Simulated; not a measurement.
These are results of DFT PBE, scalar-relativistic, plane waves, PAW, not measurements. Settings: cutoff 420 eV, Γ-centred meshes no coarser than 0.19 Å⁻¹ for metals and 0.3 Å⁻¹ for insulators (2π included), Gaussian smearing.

These are static lattice energies at zero pressure. Only the structures computed here compete, so a lower one can exist. For metals, differences of a few meV/atom aren't resolved. Spin–orbit coupling is left out. No run is spin-polarised.

6 distinct structures were compared, and only named types are asked about.

**Question.** Which is lower for TaSb₂, the cuprite or the MoSi2 (C11b) structure, and by how much?

**Answer.** The MoSi2 (C11b) structure, by 732 meV/atom. It takes 22.5 Å³/atom against 37.2.

Cost: 9 of the runs behind this (PBE cell relaxation) took 14 s to 11 min of wall time each (median 3.3 min), on 1 to 4 threads of various Arm Neoverse and Intel Xeon processors (where recorded). Some shared hosts; development build.
